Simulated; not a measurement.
## Redistribution: CClF3 + C2HF5 → CHF3 + C2ClF5

Species: CClF3 `FC(F)(F)Cl`, singlet; C2HF5 `FC(F)C(F)(F)F`, singlet; CHF3 (trifluoromethane) `FC(F)F`, singlet; C2ClF5 (chloropentafluoroethane) `FC(F)(F)C(F)(F)Cl`, singlet. The partners trade Cl for H; both sit on C, so the bond types are kept.

Shapes, held fixed at every level: PBE0-D4/def2-TZVP. Programs: an electronic-structure code. The zero-point and thermal change to 298 K, harmonic and unscaled (PBE0-D4/def2-TZVP), is +0.5 kJ/mol.

**What was measured.** Tabulated heats of formation (Active Thermochemical Tables, CRC Handbook of Chemistry and Physics): CClF3 -710.3 (ATcT); C2HF5 -1100.4 (CRC); CHF3 -695.9 (ATcT); C2ClF5 -1118.8 (CRC) kJ/mol, which give ΔH(298 K) = -4.0 kJ/mol.

```tsv
level	kind	ΔH (kJ/mol)	computed − measured	core time (all species)
HF/def2-TZVPP	Hartree–Fock	-0.2	+3.8	–
SPW92/def2-TZVPP	LDA	-5.2	-1.3	12 s
B3LYP-D4/def2-TZVPP	global hybrid	-4.7	-0.8	45 s
BHLYP-D4/def2-TZVPP	global hybrid	-4.1	-0.2	30 s
wB97M-V/def2-TZVPP	range-separated hybrid	-4.1	-0.2	98 s
wB97X-V/def2-TZVPP	range-separated hybrid	-4.0	-0.1	69 s
MP2/def2-TZVPP	perturbation theory	-8.1	-4.2	–
```

Nearest: wB97X-V/def2-TZVPP (-0.1); farthest: MP2/def2-TZVPP (-4.2). 7 of 7 levels lie within 10 kJ/mol. The heats of C2HF5, C2ClF5 come from older tables and can be uncertain by 10 kJ/mol or more. Core time is wall time times threads, on shared x86 and Arm servers, and rough.

The exchange is almost thermoneutral, with every level placing it on the exothermic side, though Hartree–Fock only barely at -0.2 kJ/mol. This is expected when the C–H, C–Cl, C–F and C–C bonds are all conserved: most of the bond energy cancels, leaving only the difference in how a trifluoromethyl and a pentafluoroethyl group accommodate chlorine relative to hydrogen. Moving chlorine to the larger group places a polarisable atom beside a neighbouring CF3 unit, where it gains dispersion attraction but also meets more steric repulsion. The shift from Hartree–Fock to MP2, at -8.1 kJ/mol, shows that correlation favours the products, probably because this medium-range attraction is absent from the former and exaggerated by the latter.

The close agreement of the density functionals, including the LDA, reflects the cancellation of errors between like bonds and is no evidence that they would give accurate atomisation energies or individual heats of formation. Nor does the small reaction enthalpy imply easy exchange, since strong C–H and C–Cl bonds must still be broken along the way.

Run times: 28 timed runs behind this (inputs of 5 to 8 atoms) took 0.35 s to 4.1 min of wall time each (median 4.4 s), on 2 to 4 threads of various AMD EPYC and Arm Neoverse processors (where recorded), plus one NVIDIA H100 GPU for one of the runs. Of these: BHLYP-D4/def2-TZVPP single point (4 runs), 0.65 to 6.5 s each on 2 to 4 threads; wB97X-V/def2-TZVPP single point (4 runs), 1.8 to 12 s each on 2 to 4 threads; wB97M-V/def2-TZVPP single point (4 runs), 2.4 to 19 s each on 2 to 4 threads; PBE0-D4/def2-TZVP vibrational analysis (4 runs), 11 s to 2 min each on 2 to 4 threads, plus one NVIDIA H100 GPU for one of the runs. The times give a sense of scale, and aren't a controlled comparison. Some hosts and some GPUs were shared with other jobs. The program was a development build.
